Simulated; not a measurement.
# (Ge,Sn) mixing in the structure of Ge

Method: DFT PBEsol, scalar-relativistic, plane waves, PAW. (420 eV cutoff, 10×10×10 k-mesh, Gaussian smearing of 0.10 eV, no spin polarisation)

The relaxed crystal:

```yaml
crystal:
  lattice:
    - [0.00000, 2.83743, -2.83743]
    - [5.67485, 0.00000, 0.00000]
    - [-2.83743, -5.67485, -2.83743]
  atoms:
    - { symbol: Ge, position: [0.00000, 0.50000, 0.00000] }
    - { symbol: Ge, position: [0.33333, 0.83333, 0.66667] }
    - { symbol: Ge, position: [0.66667, 0.16667, 0.33333] }
    - { symbol: Ge, position: [0.83333, 0.58333, 0.66667] }
    - { symbol: Ge, position: [0.16667, 0.91667, 0.33333] }
    - { symbol: Ge, position: [0.50000, 0.25000, 0.00000] }
```

Sn takes some of the 6 Ge sites (atoms counted from 1 in the order above); cell and atoms are relaxed within the symmetry of each ordered start. The mixing energy is per mixed site over the two end members in this structure and cell, which needn't be the stable phases, so a gain doesn't show that the mixture is stable. These are small ordered cells, not random alloys.

```tsv
x(Sn)	sites with Sn	ΔH_mix (meV/site)	V (Å³/atom)	excess V (%)	space group
0.000	none	0.0	22.84	0.00	Fd-3m (227)
0.167	4	25.0	24.66	-0.82	Imm2 (44)
0.333	2 6	?	?	?	?
0.333	5 6	34.3	26.59	-1.09	Imm2 (44)
0.500	1 2 3	30.0	28.65	-0.90	F-43m (216)
0.500	3 4 5	?	?	?	?
0.833	1 2 4 5 6	20.4	32.74	-0.67	Imm2 (44)
1.000	all	0.0	34.98	0.00	Fd-3m (227)
```

Task: Fill in the row with Sn on sites 2 6.

Result: ΔH_mix 33.8 meV/site; V 26.56 Å³/atom; excess V -1.22 %; space group C2/m (12).

Task: Fill in the row with Sn on sites 3 4 5.

Result: ΔH_mix 47.7 meV/site; V 28.55 Å³/atom; excess V -1.24 %; space group Cm (8).

Cost: 8 runs of about 24 core-minutes in all, on AMD EPYC 9R45 (Zen 5) (shared hosts).